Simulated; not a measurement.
Theory: DFT PBE, scalar-relativistic, plane waves, PAW. Settings: cutoff 420 eV, Γ-centred meshes spaced at most about 0.3 Å⁻¹, and about 0.25 Å⁻¹ or finer for metals (2π included), Gaussian smearing. No spin polarisation.

Each guess is relaxed in cell and atoms at zero pressure, on a coarse mesh first where it starts far from rest and then on a converged one. The steps can't lower the symmetry of the start, but it can rise. Energies are static (0 K, no zero-point motion).

Two unrelaxed guesses for CdS:

A.

```
Cd S
1.0
     4.04307    0.00000    0.00000
    -2.02153    3.50140    0.00000
     0.00000    0.00000    6.20191
Cd S
2 2
Direct
  0.00000 0.00000 0.00000
  0.00000 0.00000 0.50000
  0.33333 0.66667 0.25000
  0.66667 0.33333 0.75000
```

B.

```
Cd S
1.0
     4.85540    0.00000    0.00000
     0.00000    4.85540    0.00000
     0.00000    0.00000    4.85540
Cd S
3 3
Direct
  0.00000 0.50000 0.00000
  0.00000 0.00000 0.50000
  0.50000 0.00000 0.00000
  0.50000 0.00000 0.50000
  0.50000 0.50000 0.00000
  0.00000 0.50000 0.50000
```

Task: Which guess leads to the lower structure, and by how much?

Result: A ends lower, by 0.49 eV/atom. A: P6_3/mmc at 21.9 Å³/atom → P6_3/mmc (nickel arsenide type) at 21.1 Å³/atom; B: Pm-3m at 19.1 Å³/atom → Pm-3m at 24.5 Å³/atom. Counting S atoms around Cd (those within 1.25 times the shortest such distance or 1.15 times the sum of covalent radii), the end of A has Cd 6 and the end of B has Cd 4. End of A. Conventional cell: a = 3.878 Å, c = 6.478 Å. Cd has 6 S at 2.76 Å and 2 Cd at 3.24 Å; S is surrounded by 6 Cd at 2.76 Å. End of B. Conventional cell: a = 5.275 Å. Cd has 4 S at 2.64 Å; S has 4 Cd at 2.64 Å.

Shaken at random and relaxed again, the end of A came back. Shaken at random and relaxed again, the end of B falls into a cell with space group I4mm (No. 107), 0.53 eV/atom lower, so it is a saddle point or a shallow minimum. Neither end is the lowest form computed: that has the wurtzite type, space group P6_3mc (No. 186), is reached from a cell as deposited in COD and lies 177 meV/atom below the better end. Some candidate types were left out of the draw beforehand, so a known form may be missing.
